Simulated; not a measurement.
Calculated ⁹¹Zr NMR of the central transition for Zr3N4

Cell: an entry of the Crystallography Open Database (COD), taken as it stands.

Space group I-43d (No. 220); a = 6.7400 Å.

```
site  Wyckoff  site symmetry       x       y       z
  Zr      12a           -4..  0.3750  0.0000  0.2500
   N      16c            .3.  0.0630  0.0630  0.0630
```

One atom of each set is listed; the run and its k-mesh use a cell of 14 atoms with edges of 5.84, 5.84, 5.84 Å.

Computed with an electronic-structure code: DFT, PBE, plane waves and PAW (field gradients read without the response of the frozen cores, which leaves them typically 4 to 6 % off), scalar-relativistic, 420 eV cutoff, Γ-centred 6×6×6 k-points, Fermi–Dirac smearing 0.02 eV.

⁹¹Zr has I = 5/2 and Q = -176.0 mb (Pyykkö 2018); at 14.1 T its Larmor frequency is ν₀ = 56.0 MHz. Only the quadrupole interaction is simulated: positions count from each site's isotropic chemical shift, and shift anisotropy, dipolar and J coupling are left out.

Simulated pattern of one Zr site (static powder, Gaussian broadening 60 kHz):

(offset (kHz), height): (-1377.1, 0), (-1320.5, 3), (-1263.9, 67), (-1207.3, 100), (-1150.7, 63), (-1094.1, 49), (-1037.5, 42), (-980.9, 38), (-924.3, 35), (-867.7, 32), (-811.1, 30), (-754.5, 29), (-697.8, 28), (-641.2, 27), (-584.6, 26), (-528.0, 26), (-471.4, 26), (-414.8, 25), (-358.2, 24), (-301.6, 25), (-245.0, 24), (-188.4, 24), (-131.8, 24), (-75.2, 24), (-18.6, 23), (38.1, 19), (94.7, 19), (151.3, 20), (207.9, 21), (264.5, 22), (321.1, 23), (377.7, 24), (434.3, 27), (490.9, 30), (547.5, 34), (604.1, 44), (660.7, 71), (717.4, 47), (774.0, 2), (830.6, 0)

Question: Which |C_Q| and η does the pattern imply?

Answer: The pattern spans 1952 kHz before broadening and its centre of gravity is at -375 kHz, which fixes P_Q; the places of the horns and steps fix η. That gives P_Q = 59.2 MHz, |C_Q| = 59.2 MHz and η = 0.00. The sign of C_Q can't be read from the pattern.

An axis of threefold or higher order runs through Zr, so V_zz lies along it and η is zero.

With ν_Q/ν₀ up to 0.16, terms beyond second order are no longer negligible.

The calculated pressure of 8 GPa (PBE) comes partly from the unrelaxed atoms: it is 4.2 GPa once they are relaxed in the same cell. The largest force is 0.3 eV/Å, so the atoms aren't at the calculated equilibrium and relaxing them would move these values. Without spin–orbit coupling (the program notes it for Zr) the gradients can shift by some per cent, and by up to a factor of two, as the program warns.

Timing: of two timed runs behind this (inputs of 14 atoms), the shorter needed 10 s of wall time and the longer 28 s, on one thread of AMD EPYC 9R14 (Zen 4). Launch command: `dft run input.yaml --threads 1 --pin off --max-ram 3072MiB --backend cpu --events-out ev --progress --plain --runs-dir out`. The hosts were shared, so the times are rough. The program was a development build.
